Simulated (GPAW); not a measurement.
# Si (Fd-3m) in GPAW: notebook

Aim: see how the results for Si move with the level of theory and the settings. Levels: PBE, revTPSS, r2SCAN+D4. Tasks: band structure, equation of state.

Program: GPAW 26.7.0. These are calculated values, not measurements. Logs are shortened: lines on timing, memory, paths and dates and some standing lists are left out, and cuts for length are marked. The log counts tension as positive stress, the text compression.

### Step 1. The crystal as given

It takes space group Fd-3m (No. 227, cubic). Conventional cell: a = 5.444 Å, b = 5.444 Å, c = 5.444 Å, α = 90.00°, β = 90.00°, γ = 90.00°. Around Si (site symmetry -43m) lie 4 Si at 2.36 Å.

### Step 2. Band structure, PBE

File run.py:

```python
from ase.dft.bandgap import bandgap
from ase.io import read, write
from ase.units import GPa
from gpaw import GPAW, PW, setup_paths

setup_paths.insert(0, '.')

atoms = read('Si.cif')

calc = GPAW(mode=PW(600),
            xc='PBE',
            kpts={'size': (8, 8, 8), 'gamma': True},
            occupations={'name': 'fermi-dirac', 'width': 0.05},
            nbands=11,
            convergence={'density': 1e-05, 'energy': 1e-05},
            maxiter=150,
            txt='gpaw.txt')
atoms.calc = calc
energy = atoms.get_potential_energy()
forces = atoms.get_forces()
stress = atoms.get_stress()
calc.write('gs.gpw')
write('result.traj', atoms)
print(f'Energy: {energy:.6f} eV')
print('Forces (eV/A):')
print(forces.round(4))
print('Stress (GPa):', (stress / GPa).round(3))
print('Fermi level:', round(calc.get_fermi_level(), 4), 'eV')
print(f'Gap: {bandgap(calc)[0]:.4f} eV, direct: {bandgap(calc, direct=True)[0]:.4f} eV')

path = atoms.cell.bandpath('GXWKGLUWLK,UX', npoints=100, eps=1e-4)
bs_calc = calc.fixed_density(kpts=path, symmetry='off', nbands=21,
                             convergence={'bands': 'CBM+6.0', 'eigenstates': 1e-6}, txt='bands.txt')
bs = bs_calc.band_structure()
bs.write('bs.json')
print(f'Gap on the path: {bandgap(bs_calc)[0]:.4f} eV')
```

File Si.cif:

```cif
data_Si
_cell_length_a 3.84927886
_cell_length_b 3.84927886
_cell_length_c 3.84927886
_cell_angle_alpha 60.00000000
_cell_angle_beta 60.00000000
_cell_angle_gamma 60.00000000
_space_group_name_H-M_alt 'P1'
_space_group_name_Hall 'P 1'
_space_group_IT_number 1
loop_
_space_group_symop_operation_xyz
'x,y,z'
loop_
_atom_site_label
_atom_site_type_symbol
_atom_site_symmetry_multiplicity
_atom_site_Wyckoff_symbol
_atom_site_fract_x
_atom_site_fract_y
_atom_site_fract_z
_atom_site_occupancy
Si1 Si 1 a 0.5000000000 0.5000000000 0.5000000000 1
Si2 Si 1 a 0.7500000000 0.7500000000 0.7500000000 1
```

Potentials or basis: PAW data sets generated in the run's folder for this functional, pw.

Started as:

```
> gpaw-setup -f PBE Si
> OMP_NUM_THREADS=1 python run.py
```

gpaw.txt:

```text
__  _  _
 | _ |_)|_||  |
 |__||  | ||/\| - 26.7.0

Input parameters:
  mode=PW(ecut=600.0),
  convergence={'density': 1e-05, 'energy': 1e-05},
  kpts=MonkhorstPack(size=(8, 8, 8), gamma=True),
  maxiter=150,
  nbands=11,
  occupations=Occupations(name='fermi-dirac', width=0.05),
  xc=XC(name='PBE')

Diagonalizing LCAO Hamiltonian
Converting LCAO to pw mode

             Si
       Si

Atoms  # Å, Bohr magnetons
|   | symbol |        x |        y |        z |    initial magnetic moments |
|---|--------|----------|----------|----------|-----------------------------|
| 0 |     Si | 3.849279 | 2.222382 | 1.571462 | ( 0.0000,  0.0000,  0.0000) |
| 1 |     Si | 5.773918 | 3.333573 | 2.357192 | ( 0.0000,  0.0000,  0.0000) |

Unit cell  # Å
| periodic |        x |        y |        z |  lengths |    angles |
|----------|----------|----------|----------|----------|-----------|
|      yes | 3.849279 | 0.000000 | 0.000000 | 3.849279 | 60.000000 |
|      yes | 1.924639 | 3.333573 | 0.000000 | 3.849279 | 60.000000 |
|      yes | 1.924639 | 1.111191 | 3.142923 | 3.849279 | 60.000000 |

Number of symmetries: 24
Symmetry operations  # r_c * U_cc + t_c -> r_c
|    | kind |            matrix            |
|----|------|------------------------------|
|  0 |  E   |  1, 0, 0,  0, 1, 0,  0, 0, 1 |
|  1 |  σ   |  1, 0, 0,  0, 0, 1,  0, 1, 0 |
|  2 |  σ   |  1, 0,-1,  0, 1,-1,  0, 0,-1 |
|  3 |  C3  |  1, 0,-1,  0, 0,-1,  0, 1,-1 |
|  4 |  C3  |  1,-1, 0,  0,-1, 1,  0,-1, 0 |
|  5 |  σ   |  1,-1, 0,  0,-1, 0,  0,-1, 1 |
|  6 |  σ   |  0, 1, 0,  1, 0, 0,  0, 0, 1 |
|  7 |  C3  |  0, 1, 0,  0, 0, 1,  1, 0, 0 |
|  8 |  C2  |  0, 1,-1,  1, 0,-1,  0, 0,-1 |
|  9 |  S4  |  0, 1,-1,  0, 0,-1,  1, 0,-1 |
| 10 |  C3  |  0, 0, 1,  1, 0, 0,  0, 1, 0 |
| 11 |  σ   |  0, 0, 1,  0, 1, 0,  1, 0, 0 |
| 12 |  S4  |  0, 0,-1,  1, 0,-1,  0, 1,-1 |
| 13 |  C3  |  0, 0,-1,  0, 1,-1,  1, 0,-1 |
| 14 |  S4  |  0,-1, 1,  1,-1, 0,  0,-1, 0 |
| 15 |  C2  |  0,-1, 1,  0,-1, 0,  1,-1, 0 |
| 16 |  C3  |  0,-1, 0,  1,-1, 0,  0,-1, 1 |
| 17 |  S4  |  0,-1, 0,  0,-1, 1,  1,-1, 0 |
| 18 |  S4  | -1, 1, 0, -1, 0, 1, -1, 0, 0 |
| 19 |  C3  | -1, 1, 0, -1, 0, 0, -1, 0, 1 |
| 20 |  C3  | -1, 0, 1, -1, 1, 0, -1, 0, 0 |
| 21 |  S4  | -1, 0, 1, -1, 0, 0, -1, 1, 0 |
| 22 |  σ   | -1, 0, 0, -1, 1, 0, -1, 0, 1 |
| 23 |  C2  | -1, 0, 0, -1, 0, 1, -1, 1, 0 |

BZ-sampling:
  Number of BZ points: 512
  Number of IBZ points: 29

  Monkhorst-Pack size: [8, 8, 8]
  Monkhorst-Pack shift: [0.0625, 0.0625, 0.0625]

K-points  # in reciprocal-cell coordinates
|     |                                coordinates |     weight |
|-----|--------------------------------------------|------------|
|   0 | (  0.00000000,   0.00000000,   0.00000000) | 0.00195312 |
|   1 | (  0.12500000,   0.12500000,   0.00000000) | 0.01171875 |
|   2 | (  0.12500000,   0.12500000,   0.12500000) | 0.01562500 |
|   3 | (  0.25000000,   0.12500000,   0.12500000) | 0.02343750 |
|   4 | (  0.25000000,   0.25000000,   0.00000000) | 0.01171875 |
|   5 | (  0.25000000,   0.25000000,   0.12500000) | 0.04687500 |
|   6 | (  0.25000000,   0.25000000,   0.25000000) | 0.01562500 |
|   7 | (  0.37500000,   0.25000000,  -0.37500000) | 0.04687500 |
|   8 | (  0.37500000,   0.25000000,   0.12500000) | 0.04687500 |
|   9 | (  0.37500000,   0.25000000,   0.25000000) | 0.04687500 |
| ... |                                            |            |
|  28 | (  0.50000000,   0.50000000,   0.50000000) | 0.00781250 |

Plane wave coefficients: 1365
Cutoff: 600.0 eV

Spin-components: 1 (collinear spins)
Bands:           11
Projectors:      10
Spin-degeneracy: 2
Datatype:        complex128

Parallelization:
  kpt:    1
  domain: 1
  band:   1

Density:
  Valence electrons: 8.0
  Components: 1
  Grid points: [24 24 24]
  Charge: 0.0  # |e|

Potential:
  Grid points: [24 24 24]

species:
  Si:
    name:    Silicon
    Z:       14.0
    valence: 4
    core:    10
    charge:  0.0  # [|e|]
    compensation charges:
      type: gauss
      rc: 0.33  # [Å]
      lmax: 2
    cutoffs:
      filter: 1.86  # [Å]
      core: 2.06  # [Å]
    projectors
    | kind |    occ | energy [eV] | rcut [Å] |
    |------|--------|-------------|----------|
    |   3s |  2.000 |     -10.812 |    1.058 |
    |   3p |  2.000 |      -4.081 |    1.058 |
    |    s |        |      16.399 |    1.058 |
    |    p |        |      23.131 |    1.058 |
    |    d |        |       0.000 |    1.058 |

    Using partial waves for Si as LCAO basis

Reference energy: -15772.688988  # eV

eigensolver:
  PPCG
  Converge bands: occupied
  niter=2

density mixing:
  MSR1-Mixer
  Pratt-step length: 0.05
  Maximum mixing coefficient: 0.75
  Old densities: 10
  SVD Regularization: 0.005
  Good broyden scale: 1.0
  Trust region scale: 1.0
  Backstep threshold: 4.0
  History deletion threshold: 6.0
  Fourier metric: weight=20.0, sigma=0.015

occupation numbers:
  Fermi-Dirac:
    width: 0.0500  # eV

poisson solver:
  ecut: 4800.0  # eV

xc functional:
  name: PBE with 2 nearest neighbor stencil

convergence criteria:
- Maximum integral of absolute [dens]ity change: 1e-05 electrons / valence electron
- Maximum [total energy] change in last 3 cyles: 1e-05 eV / valence electron
- Maximum integral of absolute [eigenst]ate change: 4e-08 eV^2 / valence electron
maximum number of iterations: 150

SCF iterations
|iter     | |      energy | eigst |  dens |
|---------|-|-------------|-------|-------|
|iter:   1| |  -10.884780 | -0.08 |       |
|iter:   2| |  -10.875648 | -2.53 | -0.81 |
|iter:   3| |  -10.792142 | -2.25 | -0.84 |
|iter:   4| |  -10.791914 | -3.17 | -1.45 |
|iter:   5| |  -10.792039 | -5.06 | -2.34 |
|iter:   6| |  -10.792046 | -6.66 | -3.27 |
|iter:   7| |  -10.792048c| -7.57c| -3.70 |
|iter:   8| |  -10.792048c| -8.29c| -4.88 |
|iter:   9| |  -10.792048c| -8.79c| -5.33c|

Converged in 9 steps
Energy contributions relative to reference atoms: (reference = -15772.688988)

Energy contributions:
  Kinetic:          14.852124
  Coulomb:         -13.097624
  Zero:             -0.024592
  External:          0.000000
  Xc:              -12.521942
  Entropy:          -0.000026
  Spinorbit:         0.000000
  ----------------------------
  Free energy:     -10.792061
  Extrapolated:    -10.792048

dipole moment: (4.999423, 2.886418, 2.041006)  # |e|*Ang

Fermi level: 5.537
Eigenvalues  # (at kpt = [0.000, 0.000, 0.000])
| band index |      eig [eV] | occ [0-2] |
|------------|---------------|-----------|
|          0 |        -6.671 |     2.000 |
|          1 |         5.245 |     1.994 |
|          2 |         5.245 |     1.994 |
|          3 |         5.245 |     1.994 |
|          4 |         7.800 |     0.000 |
|          5 |         7.800 |     0.000 |
|          6 |         7.800 |     0.000 |
|          7 |         8.524 |     0.000 |
|          8 |        12.959 |     0.000 |
|          9 |        12.959 |     0.000 |
|         10 |        13.200 |     0.000 |

Gap: 0.625 eV
Transition (v -> c):
  (s=0, k=0, n=3, [0.00, 0.00, 0.00]) -> (s=0, k=12, n=4, [0.38, 0.38, 0.00])
Direct/indirect transitions are different
Direct gap: 2.555 eV
Transition at: (s=0, k=0, n=3, [0.00, 0.00, 0.00])

Forces  # eV/Ang
|        x |        y |        z |
|----------|----------|----------|
| -0.00000 |  0.00000 | -0.00000 |  # Si   0
|  0.00000 | -0.00000 | -0.00000 |  # Si   1

Stress tensor  # eV/Ang^3
|         x |         y |         z |
|-----------|-----------|-----------|
| -0.010044 | -0.000000 |  0.000000 |
| -0.000000 | -0.010044 |  0.000000 |
|  0.000000 |  0.000000 | -0.010044 |

# Writing to gs.gpw (mode='')
```

It took 12 s on 1 thread of AMD EPYC 9R45 (Zen 5), shared host; peak memory 0.23 GiB.

Results:

- Free energy: -10.7921 eV
- Pressure: 1.6 GPa
- Band gap on the k mesh: 0.62 eV, indirect (least direct gap 2.56 eV)
- Band gap along the path: 0.59 eV, indirect (least direct gap 2.56 eV)

Levels at the corners of the path, in eV from the valence-band top:
```
point  band 1  band 2  band 3  band 4  band 5  band 6  band 7  band 8
    Γ  -11.92    0.00    0.00    0.00    2.56    2.56    2.56    3.28
    X   -7.80   -7.80   -2.84   -2.84    0.72    0.72   10.05   10.05
    W   -7.64   -7.64   -3.83   -3.83    4.27    4.27    4.98    4.98
    K   -8.21   -7.21   -4.27   -2.41    1.21    4.12    7.44    7.99
    Γ  -11.92    0.00    0.00    0.00    2.56    2.56    2.56    3.28
    L   -9.60   -6.94   -1.19   -1.19    1.51    3.34    3.34    7.73
    U   -8.21   -7.21   -4.27   -2.41    1.21    4.12    7.44    7.99
    W   -7.64   -7.64   -3.83   -3.83    4.27    4.27    4.98    4.98
    L   -9.60   -6.94   -1.19   -1.19    1.51    3.34    3.34    7.73
    K   -8.21   -7.21   -4.27   -2.41    1.21    4.12    7.44    7.99
    U   -8.21   -7.21   -4.27   -2.41    1.21    4.12    7.44    7.99
    X   -7.80   -7.80   -2.84   -2.84    0.72    0.72   10.05   10.05
```

### Step 3. Equation of state, revTPSS

File run.py:

```python
from ase.eos import EquationOfState
from ase.io import Trajectory, read
from ase.units import GPa
from gpaw import GPAW, PW

atoms = read('POSCAR')

traj = Trajectory('eos.traj', 'w')
volumes, energies = [], []
for x in [0.94, 0.96, 0.98, 1.0, 1.02, 1.04, 1.06]:
    a = atoms.copy()
    a.set_cell(atoms.cell * x**(1 / 3), scale_atoms=True)
    calc = GPAW(mode=PW(600),
                xc='MGGA_X_REVTPSS+MGGA_C_REVTPSS',
                kpts={'size': (8, 8, 8), 'gamma': True},
                occupations={'name': 'fermi-dirac', 'width': 0.05},
                nbands=11,
                convergence={'density': 1e-05, 'energy': 1e-05},
                eigensolver='davidson',
                maxiter=150,
                txt=f'eos-{x:.2f}.txt')
    a.calc = calc
    energies.append(a.get_potential_energy(force_consistent=True))
    volumes.append(a.get_volume())
    p = -a.get_stress()[:3].mean() / GPa
    calc.write(f'eos-{x:.2f}.gpw')
    traj.write(a)
    print(f'{x:.2f} {volumes[-1]:10.4f} A^3 {energies[-1]:14.6f} eV {p:9.3f} GPa', flush=True)

v0, e0, B = EquationOfState(volumes, energies, eos='birchmurnaghan').fit()
print(f'V0 = {v0:.4f} A^3, E0 = {e0:.6f} eV, B0 = {B / GPa:.2f} GPa')
```

File POSCAR:

```
Si
1.0
    0.0000000000      2.7218511865      2.7218511865
    2.7218511865      0.0000000000      2.7218511865
    2.7218511865      2.7218511865      0.0000000000
Si
2
Direct
    0.5000000000      0.5000000000      0.5000000000
    0.7500000000      0.7500000000      0.7500000000
```

Potentials or basis: GPAW PAW data sets (gpaw-data 1.2.1), pw.

Started as:

```
> OMP_NUM_THREADS=1 python run.py
```

Run time: 1.8 min. Hardware: 1 thread of AMD EPYC 9R45 (Zen 5), shared host; peak memory 0.38 GiB.

Results (log left out):

* Equilibrium volume: 20.20 Å³/atom (rough: see the caveat)
* Bulk modulus: 93 GPa (rough)

Energy against volume, from the lowest point:
| volume (Å³/atom) | energy (meV/atom) |
| --- | --- |
| 18.955 | 25.12 |
| 19.358 | 11.08 |
| 19.761 | 2.90 |
| 20.165 | 0.00 |
| 20.568 | 1.85 |
| 20.971 | 7.98 |
| 21.375 | 17.95 |

Caveat: the PAW data sets were made with another functional, which shifts forces and pressure a little.

### Step 4. Equation of state, r2SCAN+D4

run.py, as its differences from that of step 3:

```diff
@@ -1 +1,2 @@
+from ase.calculators.mixing import SumCalculator
 from ase.eos import EquationOfState
@@ -3,5 +4,6 @@
 from ase.units import GPa
+from dftd4.ase import DFTD4
 from gpaw import GPAW, PW
 
-atoms = read('POSCAR')
+atoms = read('Si.cif')
 
@@ -13,3 +15,3 @@
     calc = GPAW(mode=PW(600),
-                xc='MGGA_X_REVTPSS+MGGA_C_REVTPSS',
+                xc='MGGA_X_R2SCAN+MGGA_C_R2SCAN',
                 kpts={'size': (8, 8, 8), 'gamma': True},
@@ -18,7 +20,6 @@
                 convergence={'density': 1e-05, 'energy': 1e-05},
-                eigensolver='davidson',
                 maxiter=150,
                 txt=f'eos-{x:.2f}.txt')
-    a.calc = calc
-    energies.append(a.get_potential_energy(force_consistent=True))
+    a.calc = SumCalculator([calc, DFTD4(method='r2scan')])
+    energies.append(a.get_potential_energy())
     volumes.append(a.get_volume())
```

Si.cif is that of step 2.

Started as:

```
> OMP_NUM_THREADS=1 python run.py
```

It took 75 s on 1 thread of AMD EPYC 9R45 (Zen 5), shared host; peak memory 0.42 GiB.

The run converged. Its results:

```
Equilibrium volume : 20.06 Å³/atom (rough: see the caveat)
Bulk modulus       : 98 GPa (rough)
```

Energy against volume, from the lowest point:
```csv
volume (Å³/atom),energy (meV/atom)
18.955,20.34
19.358,7.80
19.761,1.22
20.165,0.00
20.568,3.61
20.971,11.54
21.375,23.32
```

Caveat: the PAW data sets were made with another functional, which shifts forces and pressure a little.
